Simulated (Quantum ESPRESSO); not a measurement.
**SnSb (Stistaite): band structure with PBEsol**

The system is SnSb (Stistaite).

```xyz
2
Lattice="2.1534 1.2433 3.5737 -2.1534 1.2433 3.5737 0.0000 -2.4865 3.5737" Properties=species:S:1:pos:R:3 pbc="T T T"
Sb    0.0000    0.0000    5.3606
Sn    0.0000    0.0000    0.0000
```

```yaml
Program: Quantum ESPRESSO 7.5
Task: band structure
Functional: PBEsol
Potentials_or_basis: PseudoDojo 0.4.1 SR PBEsol standard
Cutoff: 1088 eV
Density_cutoff: 4354 eV
k_mesh: 8 × 8 × 8
Occupations: fermi-dirac, width 0.05 eV
Spin: no spin polarisation
Mixing_beta: 0.5
Most_SCF_iterations: 120
SCF_threshold: 4e-10 Ry
```

* Pressure: -1.0 GPa
* Band gap on the k mesh: none (metal or under the smearing width)

Stress tensor (GPa, compression positive):
```
-0.74  0.00  0.00
 0.00 -0.74  0.00
 0.00  0.00 -1.55
```

Levels at the corners of the path, in eV from the Fermi level:
```
point  band 12  band 13  band 14  band 15  band 16  band 17
    Γ    -2.37    -0.84    -0.64    -0.64     4.65     4.65
    L    -7.99    -0.17    -0.10     0.90     1.00     1.27
   B1    -6.92    -4.21    -4.21     1.05     1.82     5.75
    B    -6.92    -4.21    -4.21     1.05     1.82     5.75
    Z    -8.07    -0.04    -0.04     1.07     1.07     1.40
    Γ    -2.37    -0.84    -0.64    -0.64     4.65     4.65
    X    -6.94    -4.62    -2.28    -1.63     4.54     4.56
    Q    -6.94    -4.62    -2.28    -1.63     4.54     4.56
    F    -5.48    -5.10    -2.89    -2.76     2.57     6.90
   P1    -6.95    -4.65    -2.19    -1.62     4.36     4.65
    Z    -8.07    -0.04    -0.04     1.07     1.07     1.40
    L    -7.99    -0.17    -0.10     0.90     1.00     1.27
    P    -6.95    -4.65    -2.19    -1.62     4.36     4.65
```

It took 2.8 min on 1 thread of Arm Neoverse V1, with other jobs on the host, peak memory 0.16 GiB.

Caveat: spin-orbit coupling is left out, which moves the levels of the heavy elements.
